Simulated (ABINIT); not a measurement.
## TiRh: single point with PBE

The system is TiRh.

```
Rh Ti
1.0
     3.11520    0.00000    0.00000
     0.00000    3.11520    0.00000
     0.00000    0.00000    3.11520
Rh Ti
1 1
Direct
  0.00000 0.00000 0.00000
  0.50000 0.50000 0.50000
```

The cell comes from a database or a generator and needn't be the stable form of this composition.

| Property | Result |
| --- | --- |
| Program | ABINIT 10.8.3 (patched build) |
| Task | single point |
| Functional | PBE |
| Potentials or basis | JTH PAW PBE v2.0 |
| Cutoff | 435 eV |
| k mesh | 9 × 9 × 9 |
| Occupations | cold-b (ABINIT), width 0.1 eV |
| Spin | no spin polarisation |

```json
{
 "Pressure": "-0.9 GPa",
 "Band gap on the k mesh": "none (metal or under the smearing width)",
 "Valence electrons inside the program's atomic spheres": "Rh 14.94; Ti 10.16"
}
```

Levels at points of the mesh, in eV from the Fermi level:
```
           k point  band 12  band 13  band 14  band 15  band 16  band 17
(0.00, 0.00, 0.00)    -2.37    -2.37    -2.37     0.73     0.73     2.38
```

It took 26 s on 1 thread of Arm Neoverse V2 (shared host), peak memory 0.1 GiB.
